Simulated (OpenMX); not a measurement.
# In2O3 (R-3c) in OpenMX: reference runs

How does In2O3 come out in PBE? The cell is run as given and disturbed.

All numbers are computed with OpenMX 3.8.5; they aren't measurements. Logs are shortened: lines on timing, memory, paths and dates and some standing lists are left out, and cuts for length are marked.

## Step 1: The structure

The structure is trigonal, space group R-3c (No. 167). The conventional cell has a = 5.487 Å, b = 5.487 Å, c = 14.510 Å, α = 90.00°, β = 90.00°, γ = 120.00°. Around In (site symmetry 3) lie 6 O at 2.12 to 2.26 Å. Around O (site symmetry 2) lie 4 In at 2.12 to 2.26 Å.

## Step 2: Single point, PBE

Contents of In2O3.dat:

```
System.CurrrentDirectory             ./
System.Name                          In2O3
DATA.PATH                            ./DFT_DATA13
level.of.stdout                      1
level.of.fileout                     0
Species.Number                       2
<Definition.of.Atomic.Species
  In  In7.0-s3p2d2           In_PBE13
  O   O6.0-s2p2d1            O_PBE13
Definition.of.Atomic.Species>

Atoms.Number                         10
Atoms.SpeciesAndCoordinates.Unit     FRAC
<Atoms.SpeciesAndCoordinates
    1  In    0.8573100000    0.8573100000    0.8573100000   6.500  6.500
    2  In    0.6426900000    0.6426900000    0.6426900000   6.500  6.500
    3  In    0.1426900000    0.1426900000    0.1426900000   6.500  6.500
    4  In    0.3573100000    0.3573100000    0.3573100000   6.500  6.500
    5  O     0.0480000000    0.7500000000    0.4520000000   3.000  3.000
    6  O     0.7500000000    0.4520000000    0.0480000000   3.000  3.000
    7  O     0.4520000000    0.0480000000    0.7500000000   3.000  3.000
    8  O     0.9520000000    0.2500000000    0.5480000000   3.000  3.000
    9  O     0.2500000000    0.5480000000    0.9520000000   3.000  3.000
   10  O     0.5480000000    0.9520000000    0.2500000000   3.000  3.000
Atoms.SpeciesAndCoordinates>

Atoms.UnitVectors.Unit               Ang
<Atoms.UnitVectors
     2.7435000000    1.5839604635    4.8366666667
    -2.7435000000    1.5839604635    4.8366666667
     0.0000000000   -3.1679209270    4.8366666667
Atoms.UnitVectors>

scf.XcType                           GGA-PBE
scf.SpinPolarization                 off
scf.ElectronicTemperature            580.226
scf.energycutoff                     500.0
scf.maxIter                          100
scf.EigenvalueSolver                 band
scf.Kgrid                            7 7 7
scf.Mixing.Type                      rmm-diisk
scf.Init.Mixing.Weight               0.05
scf.Min.Mixing.Weight                0.001
scf.Max.Mixing.Weight                0.3
scf.Mixing.History                   25
scf.Mixing.StartPulay                8
scf.criterion                        1.0e-8
scf.stress.tensor                    on
MD.Type                              nomd
```

Potentials or basis: OpenMX 2013 PBE set, In7.0-s3p2d2, O6.0-s2p2d1, grid cutoff 500 Ry.

Launch:

```sh
> openmx In2O3.dat -nt 1 > In2O3.std
```

In2O3.out:

```text
Required cutoff energy (Ryd) for 3D-grids = 500.0000
      Used cutoff energy (Ryd) for 3D-grids = 487.8867, 487.8867, 487.8867
  Num. of grids of a-, b-, and c-axes = 60, 60, 60

  Num.Grid1.    60
  Num.Grid2.    60
  Num.Grid3.    60

  Cell_Volume =    851.026761387965 (Bohr^3)
  GridVol     =      0.003939938710 (Bohr^3)
  Cell vectors (bohr) of the grid cell (gtv)
    gtv_a =  0.086407720828,  0.049887520879,  0.152332911636
    gtv_b = -0.086407720828,  0.049887520879,  0.152332911636
    gtv_c =  0.000000000000, -0.099775041759,  0.152332911636
    |gtv_a| =  0.182099903695
    |gtv_b| =  0.182099903695
    |gtv_c| =  0.182099903694

***********************************************************

***********************************************************
                  SCF history at MD= 1
***********************************************************

   SCF=   1  NormRD=  1.000000000000  Uele= -53.100290376612
   SCF=   2  NormRD=  5.066020843135  Uele= -52.722204026263
   SCF=   3  NormRD=  5.039919907532  Uele= -52.710577059783
   SCF=   4  NormRD=  2.572647276749  Uele= -51.625370879575
   SCF=   5  NormRD=  1.232876728957  Uele= -50.937465106388
   SCF=   6  NormRD=  0.875130631003  Uele= -50.687418569420
   SCF=   7  NormRD=  0.630005000832  Uele= -50.643518291086
   SCF=   8  NormRD=  0.440861467649  Uele= -50.628778500342
   SCF=   9  NormRD=  0.020382338957  Uele= -50.596916249666
   SCF=  10  NormRD=  0.005452417502  Uele= -50.587042014105
   SCF=  11  NormRD=  0.000547829834  Uele= -50.584488313830
   SCF=  12  NormRD=  0.000140397300  Uele= -50.584566962823
   SCF=  13  NormRD=  0.000017426735  Uele= -50.584539100905
   SCF=  14  NormRD=  0.000005042431  Uele= -50.584513559653
   SCF=  15  NormRD=  0.000000829565  Uele= -50.584518362210
   SCF=  16  NormRD=  0.000000098749  Uele= -50.584518420649
   SCF=  17  NormRD=  0.000000028391  Uele= -50.584518430086

***********************************************************
        Total energy (Hartree) at MD = 1
***********************************************************

  Uele.        -50.584518430086

  Ukin.        252.963127934119
  UH0.       -5270.692696196847
  UH1.           0.210823388270
  Una.        -226.896192694223
  Unl.         -10.349999553915
  Uxc0.        -29.631960271648
  Uxc1.        -29.631960271648
  Ucore.      4986.364344169856
  Uhub.          0.000000000000
  Ucs.           0.000000000000
  Uzs.           0.000000000000
  Uzo.           0.000000000000
  Uef.           0.000000000000
  UvdW           0.000000000000
  Utot.       -327.664513496037

  Note:
[... 19 lines left out ...]
  (see also PRB 72, 045121(2005) for the energy contributions)

  Chemical potential (Hartree)      -0.228342658374

***********************************************************
           Eigenvalues (Hartree) of SCF KS-eq.
***********************************************************

   Chemical Potential (Hatree) =  -0.22834265837446
   Number of States            =  88.00000000000001
   Eigenvalues
              Up-spin           Down-spin

   kloop=0
   k1=  -0.42857 k2=  -0.42857 k3=  -0.42857

    1   -0.89191994362753  -0.89191994362753
    2   -0.88203906777152  -0.88203906777152
    3   -0.87300205233703  -0.87300205233703
    4   -0.87300198010033  -0.87300198010033
    5   -0.87117446878774  -0.87117446878774
    6   -0.87117439019845  -0.87117439019845
[... 42 lines left out ...]
   49    0.05043729246859   0.05043729246859
   50    0.05945520901141   0.05945520901141
   [... 104 higher levels ...]

   kloop=1
   k1=  -0.42857 k2=  -0.42857 k3=  -0.28571

    1   -0.89424601265295  -0.89424601265295
    2   -0.88011333905326  -0.88011333905326
    3   -0.87392517805769  -0.87392517805769
    4   -0.87287211491050  -0.87287211491050
    5   -0.87183645274459  -0.87183645274459
    6   -0.86828732905260  -0.86828732905260
[... 42 lines left out ...]
   49    0.04746535043192   0.04746535043192
   50    0.06030446607794   0.06030446607794
   [... 104 higher levels ...]

   [... 169 further k-points ...]

   kloop=171
   k1=   0.00000 k2=  -0.00000 k3=   0.00000

    1   -0.90789364954624  -0.90789364954624
    2   -0.87586690549439  -0.87586690549439
    3   -0.87586689014050  -0.87586689014050
    4   -0.86771787198112  -0.86771787198112
    5   -0.86771785269846  -0.86771785269846
    6   -0.86323290214371  -0.86323290214371
[... 42 lines left out ...]
   49    0.08412422095891   0.08412422095891
   50    0.09673628872307   0.09673628872307
   [... 104 higher levels ...]

***********************************************************
                   Mulliken populations
***********************************************************

  Total spin moment (muB)   0.000000000

                    Up spin      Down spin     Sum           Diff
      1   In      6.130128156  6.130128156  12.260256311   0.000000000
      2   In      6.130128157  6.130128157  12.260256314   0.000000000
      3   In      6.130128156  6.130128156  12.260256311   0.000000000
      4   In      6.130128157  6.130128157  12.260256314   0.000000000
      5    O      3.246581233  3.246581233   6.493162465   0.000000000
      6    O      3.246581248  3.246581248   6.493162495   0.000000000
      7    O      3.246581207  3.246581207   6.493162414   0.000000000
      8    O      3.246581233  3.246581233   6.493162466   0.000000000
      9    O      3.246581248  3.246581248   6.493162495   0.000000000
     10    O      3.246581207  3.246581207   6.493162414   0.000000000

 Sum of MulP: up   =    44.00000 down          =    44.00000
              total=    88.00000 ideal(neutral)=    88.00000

  Decomposed Mulliken populations

    1   In          Up spin      Down spin     Sum           Diff
            multiple
  s           0    0.436770280  0.436770280   0.873540560   0.000000000
   sum over m      0.436770280  0.436770280   0.873540560   0.000000000
  s           1    0.007300899  0.007300899   0.014601798   0.000000000
   sum over m      0.007300899  0.007300899   0.014601798   0.000000000
  s           2   -0.002422607 -0.002422607  -0.004845214   0.000000000
   sum over m     -0.002422607 -0.002422607  -0.004845214   0.000000000
   sum over m+mul  0.441648572  0.441648572   0.883297144   0.000000000
  px          0    0.151890714  0.151890714   0.303781428   0.000000000
  py          0    0.151890633  0.151890633   0.303781266   0.000000000
  pz          0    0.154315491  0.154315491   0.308630981   0.000000000
   sum over m      0.458096838  0.458096838   0.916193675   0.000000000
  px          1    0.005535678  0.005535678   0.011071356   0.000000000
  py          1    0.005535668  0.005535668   0.011071336   0.000000000
  pz          1    0.002166742  0.002166742   0.004333483   0.000000000
   sum over m      0.013238088  0.013238088   0.026476176   0.000000000
   sum over m+mul  0.471334926  0.471334926   0.942669851   0.000000000
  d3z^2-r^2   0    0.998858921  0.998858921   1.997717842   0.000000000
  dx^2-y^2    0    0.998482731  0.998482731   1.996965463   0.000000000
  dxy         0    0.998482733  0.998482733   1.996965466   0.000000000
  dxz         0    0.998785317  0.998785317   1.997570635   0.000000000
  dyz         0    0.998785319  0.998785319   1.997570639   0.000000000
   sum over m      4.993395022  4.993395022   9.986790044   0.000000000
  d3z^2-r^2   1    0.025041312  0.025041312   0.050082625   0.000000000
  dx^2-y^2    1    0.043730685  0.043730685   0.087461371   0.000000000
  dxy         1    0.043730699  0.043730699   0.087461399   0.000000000
  dxz         1    0.055623464  0.055623464   0.111246928   0.000000000
  dyz         1    0.055623476  0.055623476   0.111246951   0.000000000
   sum over m      0.223749636  0.223749636   0.447499272   0.000000000
   sum over m+mul  5.217144658  5.217144658  10.434289316   0.000000000
[... 217 lines left out ...]
   10    O          Up spin      Down spin     Sum           Diff
            multiple
  s           0    0.896562381  0.896562381   1.793124763   0.000000000
   sum over m      0.896562381  0.896562381   1.793124763   0.000000000
  s           1   -0.007192242 -0.007192242  -0.014384483   0.000000000
   sum over m     -0.007192242 -0.007192242  -0.014384483   0.000000000
   sum over m+mul  0.889370140  0.889370140   1.778740280   0.000000000
  px          0    0.777341270  0.777341270   1.554682540   0.000000000
  py          0    0.784874785  0.784874785   1.569749570   0.000000000
  pz          0    0.798556694  0.798556694   1.597113387   0.000000000
   sum over m      2.360772749  2.360772749   4.721545497   0.000000000
  px          1   -0.001181689 -0.001181689  -0.002363379   0.000000000
  py          1   -0.004597104 -0.004597104  -0.009194208   0.000000000
  pz          1   -0.000856655 -0.000856655  -0.001713310   0.000000000
   sum over m     -0.006635448 -0.006635448  -0.013270897   0.000000000
   sum over m+mul  2.354137300  2.354137300   4.708274601   0.000000000
  d3z^2-r^2   0    0.000256793  0.000256793   0.000513587   0.000000000
  dx^2-y^2    0    0.000503068  0.000503068   0.001006136   0.000000000
  dxy         0    0.000832739  0.000832739   0.001665478   0.000000000
  dxz         0    0.000918567  0.000918567   0.001837133   0.000000000
  dyz         0    0.000562600  0.000562600   0.001125199   0.000000000
   sum over m      0.003073767  0.003073767   0.006147534   0.000000000
   sum over m+mul  0.003073767  0.003073767   0.006147534   0.000000000

***********************************************************
       xyz-coordinates (Ang) and forces (Hartree/Bohr)
***********************************************************

<coordinates.forces
  10
    1    In    -0.00000  -0.00000  12.43957  -0.000222108739 -0.000040705174  0.002975233000
    2    In    -0.00000  -0.00000   9.32543  -0.000222126607  0.000040690928 -0.002975232879
    3    In     0.00000   0.00000   2.07043   0.000222108655  0.000040705180 -0.002975233000
    4    In     0.00000   0.00000   5.18457   0.000222126523 -0.000040690932  0.002975232878
    5     O    -1.92594  -0.16790   6.04583  -0.001683401365 -0.003062405793  0.000203127487
    6     O     0.81756   1.75186   6.04583  -0.001683399371  0.003062338908 -0.000203125693
    7     O     1.10837  -1.58396   6.04583   0.002933781845 -0.000000031741 -0.000000001982
    8     O     1.92594   0.16790   8.46417   0.001683401413  0.003062405804 -0.000203127530
    9     O    -0.81756  -1.75186   8.46417   0.001683399420 -0.003062338921  0.000203125736
   10     O    -1.10837   1.58396   8.46417  -0.002933781776  0.000000031741  0.000000001982
coordinates.forces>

***********************************************************
       Fractional coordinates of the final structure
***********************************************************

     1     In     0.85731000000000   0.85731000000000   0.85731000000000
     2     In     0.64269000000000   0.64269000000000   0.64269000000000
     3     In     0.14269000000000   0.14269000000000   0.14269000000000
     4     In     0.35731000000000   0.35731000000000   0.35731000000000
     5      O     0.04800000000000   0.75000000000000   0.45200000000000
     6      O     0.75000000000000   0.45200000000000   0.04800000000000
     7      O     0.45200000000000   0.04800000000000   0.75000000000000
     8      O     0.95200000000000   0.25000000000000   0.54800000000000
     9      O     0.25000000000000   0.54800000000000   0.95200000000000
    10      O     0.54800000000000   0.95200000000000   0.25000000000000
```

It took 7.5 min on 1 thread of Arm Neoverse V2, shared host; peak memory 1.8 GiB.

Results:

- Free energy: -8916.2056 eV
- Pressure: 12.3 GPa
- Largest force: 0.180 eV/Å
- Band gap on the k mesh: 1.38 eV, indirect (least direct gap 1.45 eV)
- Mulliken charges: In +0.74; O -0.49 e

Forces in eV/Å, atoms in the order of the input:
```
In  -0.011 -0.002  0.153
In  -0.011  0.002 -0.153
In   0.011  0.002 -0.153
In   0.011 -0.002  0.153
O   -0.087 -0.157  0.010
O   -0.087  0.157 -0.010
O    0.151  0.000  0.000
O    0.087  0.157 -0.010
O    0.087 -0.157  0.010
O   -0.151  0.000  0.000
```

Levels at points of the mesh, in eV from the valence-band top:
```tsv
k point	band 40	band 41	band 42	band 43	band 44	band 45	band 46	band 47	band 48	band 49
(0.00, 0.00, 0.00)	-0.38	-0.22	-0.22	-0.07	-0.07	1.38	5.99	6.23	7.38	9.31
```

Caveat: Mulliken charges move with the basis; spin-orbit coupling is left out, which moves the levels of the heavy elements; an odd mesh through Γ misses points on the zone boundary, where band edges often lie; the basis of atomic orbitals isn't converged, which shifts pressures, moduli and gaps.

## Step 3: Single point, PBE (atoms moved at random, drawn with an rms of 0.05 Å)

In2O3.dat: that of step 2 with these lines changed.

```diff
@@ -14,12 +14,12 @@
 <Atoms.SpeciesAndCoordinates
-    1  In    0.8573100000    0.8573100000    0.8573100000   6.500  6.500
-    2  In    0.6426900000    0.6426900000    0.6426900000   6.500  6.500
-    3  In    0.1426900000    0.1426900000    0.1426900000   6.500  6.500
-    4  In    0.3573100000    0.3573100000    0.3573100000   6.500  6.500
-    5  O     0.0480000000    0.7500000000    0.4520000000   3.000  3.000
-    6  O     0.7500000000    0.4520000000    0.0480000000   3.000  3.000
-    7  O     0.4520000000    0.0480000000    0.7500000000   3.000  3.000
-    8  O     0.9520000000    0.2500000000    0.5480000000   3.000  3.000
-    9  O     0.2500000000    0.5480000000    0.9520000000   3.000  3.000
-   10  O     0.5480000000    0.9520000000    0.2500000000   3.000  3.000
+    1  In    0.8610450000    0.8560970000    0.8595830000   6.500  6.500
+    2  In    0.6381290000    0.6470250000    0.6420340000   6.500  6.500
+    3  In    0.1399660000    0.1484020000    0.1435930000   6.500  6.500
+    4  In    0.3435990000    0.3565520000    0.3635010000   6.500  6.500
+    5  O     0.0501020000    0.7500580000    0.4515180000   3.000  3.000
+    6  O     0.7561430000    0.4569010000    0.0444410000   3.000  3.000
+    7  O     0.4332990000    0.0550400000    0.7583850000   3.000  3.000
+    8  O     0.9518790000    0.2436100000    0.5579000000   3.000  3.000
+    9  O     0.2609960000    0.5477080000    0.9489670000   3.000  3.000
+   10  O     0.5530300000    0.9506860000    0.2555990000   3.000  3.000
 Atoms.SpeciesAndCoordinates>
```

Potentials or basis: OpenMX 2013 PBE set, In7.0-s3p2d2, O6.0-s2p2d1, grid cutoff 500 Ry.

Launch:

```sh
> openmx In2O3.dat -nt 1 > In2O3.std
```

It took 9 min on 1 thread of Arm Neoverse V2, shared host; peak memory 1.7 GiB.

It converged, with:

| Item | Value |
| --- | --- |
| Free energy | -8916.0180 eV |
| Pressure | 13.1 GPa |
| Largest force | 1.420 eV/Å |
| Band gap on the k mesh | 1.37 eV, indirect (least direct gap 1.43 eV) |
| Mulliken charges | In +0.74, +0.75, +0.73; O -0.49, -0.50 e |

Forces on the atoms (eV/Å):
```
In  -0.136 -0.324 -0.286
In   0.535 -0.043  0.585
In   0.266 -0.387 -0.276
In   0.587  0.764  1.044
O   -0.435 -0.202  0.150
O   -0.610 -0.403 -0.342
O    0.876  0.438  0.120
O   -0.316  0.472 -0.152
O   -0.339 -0.812 -0.408
O   -0.428  0.496 -0.428
```

Levels at points of the mesh, in eV from the valence-band top:
```
           k point  band 40  band 41  band 42  band 43  band 44  band 45  band 46  band 47  band 48  band 49
(0.00, 0.00, 0.00)    -0.34    -0.26    -0.22    -0.09    -0.05     1.37     6.07     6.22     7.44     8.98
```

Caveat: Mulliken charges move with the basis; spin-orbit coupling is left out, which moves the levels of the heavy elements; an odd mesh through Γ misses points on the zone boundary, where band edges often lie; the basis of atomic orbitals isn't converged, which shifts pressures, moduli and gaps.
